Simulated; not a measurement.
A plane-wave DFT run (scalar-relativistic PAW potentials unless the input names others): input and command.

```yaml
crystal:
  lattice:
    - [0.0, 2.1351174926, 2.1351174926]
    - [2.1351174926, 0.0, 2.1351174926]
    - [2.1351174926, 2.1351174926, 0.0]
  atoms:
    - { symbol: Si, position: [0.0, 0.0, 0.0] }
    - { symbol: C, position: [0.75, 0.75, 0.75] }
basis:
  ecutwfc: 420
kpoints:
  mp_grid: { grid: [10, 10, 10] }
hamiltonian:
  xc: pbe
scf:
  occupations: { method: methfessel_paxton, width: 1.0 }
  max_iter: 100
output:
  forces: true
  eigenvalues: true
  stress: true
```

```bash
dft run input.yaml --threads 2 --pin off --max-ram 5120MiB --backend cpu --events-out ev --progress --plain --runs-dir out
```

Abridged log:
```
band count auto-derived: 9 (N_el = 8.0; filled up to band 4; 8 by the electrons, moments and atoms)
Pseudopotentials: kind: paw
Pseudopotential: Si, paw, valence charge 4, recommended cutoff 420 eV (normal)
Pseudopotential: C, paw, valence charge 4, recommended cutoff 420 eV (normal)
Functional definition: PBE
Crystal: 2 atoms, lattice volume = 19.467 Å³
Basis set: ecut = 420 eV, 339 PW (Γ), exchange–correlation on 48×48×48 points (8 copies of the dense FFT grid, shifted against one another)
Bands: 9, of which v1, the nominal top of the filled ones, is band 4 counted from 1 (3 counted from 0)
Symmetry: 24 space group operations
Space group: F-43m (ITA 216), of the structure as read, at distance tolerance 2.7e-5 Å
k-points: 47 of 1000 (time reversal used)
Initial density: superposition of atomic densities (neutral atoms: chi_scale 0, normalization atom), corrected by the library's trained network
Initial wavefunctions: pseudopotential atomic-orbital guess
Functional: x = pbe(κ = 0.804, μ = 0.21951497), c = pbe(β = 0.06672455)
SCF iter   1: F=—  HF=-887.059206 eV  |F-HF|=—  |Δ(HF+E_count)|=         —  Δρ=1.97e-3  dr2=6.34e-4  ethr=1.77e-3  ⟨swp⟩=4.9  Hψ=2840  notcnv=0
SCF iter   2: F=—  HF=-887.059315 eV  |F-HF|=—  |Δ(HF+E_count)|=   1.09e-4  S|Δr|=    0.00e0  Δρ=7.39e-4  dr2=5.54e-5  ethr=7.92e-6  ⟨swp⟩=2.2  Hψ=924  notcnv=0
SCF iter   3: F=—  HF=-887.059341 eV  |F-HF|=—  |Δ(HF+E_count)|=   2.61e-5  S|Δr|=    0.00e0  Δρ=3.63e-4  dr2=7.08e-6  ethr=6.92e-7  ⟨swp⟩=2.3  Hψ=571  notcnv=0
SCF iter   4: F=—  HF=-887.059363 eV  |F-HF|=—  |Δ(HF+E_count)|=   2.26e-5  S|Δr|=    0.00e0  Δρ=4.23e-5  dr2=2.85e-7  ethr=8.85e-8  ⟨swp⟩=2.3  Hψ=575  notcnv=0
SCF iter   5: F=-887.059364 eV  HF=-887.059364 eV  |F-HF|=6.85e-10  |Δ(HF+E_count)|=   8.11e-8  S|Δr|=    0.00e0  Δρ=4.43e-6  dr2=2.35e-9  ethr=1.25e-9  ⟨swp⟩=6.0  Hψ=2143  notcnv=0
SCF 1 converged in 5 iterations: F = -887.059364 eV  dr2 = 2.35e-9
SCF converged after 5 iterations
Stability not checked: this state was not tested for a lower state beside it, because cold or Methfessel-Paxton smearing, or corrected tetrahedra, fill the levels in a way that the test cannot read (fill_not_monotonic; see scf.lower_state_search)
Free energy (F): -887.059364 eV
Harris-Foulkes:  -887.059364 eV  (|F-HF|=6.85e-10)
Internal energy: -887.105526 eV  (E = F + TS)
E sigma→0 (E₀):  -887.070904 eV
Entropy (-TS):   0.046162 eV (23.081 meV/atom)
Fermi energy:    10.471943 eV
Step filling:    the computed levels leave a gap of 1.3019 eV = 1.3 smearing widths at the electron count; against every level under it full and every level over it empty, smearing changes F+E_penalty+E_count by +16.297 meV and its σ→0 estimate by +4.757 meV
--- Forces (eV/Å), atoms counted from 1 ---
  atom   1  Si     0.00000000     0.00000000     0.00000000
  atom   2  C      0.00000000     0.00000000     0.00000000
--- Stress (GPa, compression-positive) ---
       18.647054       0.000000       0.000000
        0.000000      18.647054       0.000000
        0.000000       0.000000      18.647054
  P = ⅓ Tr σ = 18.6471 GPa (186.471 kbar)
```

What is wrong with this input?

The fault is a smearing of electronvolts (scf.occupations: {"method": "gaussian", "width": 0.05} → {"method": "methfessel_paxton", "width": 1.0}, the first being the value of the sound run). Setting it back cures it. The run converged all the same, with an energy at zero smearing 2.38 meV/atom above the reference's, pressure 18.65 GPa, largest force 0.000 eV/Å, gap on the mesh 1.30 eV, so convergence alone doesn't show that an input is right. A reference run from the same start on usual settings converged with pressure 18.73 GPa, largest force 0.000 eV/Å, gap on the mesh 1.30 eV.

Time: 2.1 s on 2 threads of Intel(R) Xeon(R) Processor @ 2.50GHz (Skylake/Cascade Lake), with other jobs on the host, peak memory 0.28 GiB.